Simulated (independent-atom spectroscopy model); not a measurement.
Electron backscattering and penetration of KAuF₆

Material: KAuF₆, density 4.902 g/cm³ (from a cell in the Crystallography Open Database). Simulated by single-scattering Monte Carlo in a thick homogeneous target (6000 tracks per energy, so values carry statistical noise): Dirac partial-wave elastic cross sections of free atoms and continuous slowing down by the Joy-Luo formula, without straggling or secondary electrons. Tracks are followed down to 3 % of the beam energy or 100 eV, whichever is larger.

Beam tilt 60° from the normal.

```csv
beam (keV),backscatter coefficient,mean exit energy / beam energy,depth holding 99 % of tracks (nm),median deposition depth (nm),radius holding 90 % of exits (nm)
5,0.48,0.75,190,46,120
30,0.54,0.80,3400,890,2000
50,0.56,0.81,7900,2100,4600
```

Run: 1.2 s of CPU time on 1 thread of Intel(R) Xeon(R) Processor @ 2.60GHz (shared host), peak memory 0.87 GiB.
